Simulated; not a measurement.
The system is NiO2.

```
Ni O
1.0
     2.43770   -1.40705    0.00000
     2.43770    1.40705    0.00000
    -1.60732    0.00000    4.52531
Ni O
1 2
Direct
  0.00000 0.00000 0.00000
  0.26200 0.26200 0.76900
  0.73800 0.73800 0.23100
```

| Item | Value |
| --- | --- |
| Program | unnamed code |
| Task | single point |
| Functional | PBE |
| Potentials or basis | all-electron LAPW, scalar-relativistic |
| Cutoff | 451 eV (chosen from the basis error) |
| Basis error allowed | 0.001 eV/atom |
| k mesh | 11 × 11 × 6 |
| Occupations | fermi-dirac, width 0.05 eV |
| Spin | collinear spin, ferromagnetic start |
| Starting moments | [1.0, 0.0, 0.0] μB |

On this cell: pressure -10.0 GPa; largest force 1.770 eV/Å; net moment 0.00 μB per cell; band gap on the k mesh 0.75 eV, indirect (least direct gap 0.90 eV).

The same run follows on a disturbed copy (atoms moved at random, drawn with an rms of 0.05 Å):

```xyz
3
Lattice="2.4377 -1.4070 0.0000 2.4377 1.4070 0.0000 -1.6073 0.0000 4.5253" Properties=species:S:1:pos:R:3 pbc="T T T"
Ni    0.0236   -0.0304    0.0303
O     0.0590    0.0141    3.4860
O     3.2365   -0.0007    1.1211
```

Q: What does the disturbed cell give?

A: The energy moves by +52.2 meV/atom; pressure -13.1 GPa; largest force 2.393 eV/Å; net moment 0.00 μB per cell; band gap on the k mesh 0.68 eV, indirect (least direct gap 0.80 eV).

Forces in eV/Å, atoms in the order of the input:
```
Ni  -0.140  0.648  0.246
O   -0.157 -0.393  2.114
O    0.297 -0.255 -2.361
```

Stress tensor (GPa, compression positive):
```
-10.27   0.20   2.46
  0.20  -8.93   0.72
  2.46   0.72 -20.12
```

Caveats: an odd mesh through Γ misses points on the zone boundary, where band edges often lie; the starting moments weren't kept; forces of over 1 eV/Å show positions far from the minimum, so gaps and moduli don't describe the material at rest (some runs).

Of two timed runs behind this (PBE single point; inputs of 3 atoms), the shorter took 25 s of wall time and the longer 83 s, on 4 threads of Intel Xeon 6975P-C (Granite Rapids). Launch command: `dft run input.yaml --threads 4 --pin off --max-ram 12288MiB --backend cpu --events-out ev --progress --plain --runs-dir out`. The hosts were shared, and the program was a development build.
